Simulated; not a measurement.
# Nb: the effect of functional

The system is Nb.

```xyz
1
Lattice="0.0000 2.1008 2.1008 2.1008 0.0000 2.1008 2.1008 2.1008 0.0000" Properties=species:S:1:pos:R:3 pbc="T T T"
Nb    0.0000    0.0000    0.0000
```

This isn't the form of Nb at room conditions, which is bcc.

The cell isn't the ideal one: volume scaled by 0.98.

Alike in all runs:

```yaml
Program: an electronic-structure code
Task: single point
Potentials_or_basis: all-electron LAPW, scalar-relativistic
Cutoff: 203 eV (chosen from the basis error)
Basis_error_allowed: 0.001 eV/atom
k_mesh: 11 × 11 × 11
Occupations: fermi-dirac, width 0.05 eV
Spin: no spin polarisation
```

```csv
functional,pressure (GPa)
LDA,-8.0
PBEsol,-4.3
r2SCAN,?
```

Task: What does the run with functional r2SCAN give?

Result: Pressure 0.8 GPa.

Time and hardware: 3 timed runs behind this needed 4 to 5.3 s of wall time each, on one thread of Arm Neoverse V1. The hosts were shared with other jobs. The program was a development build.
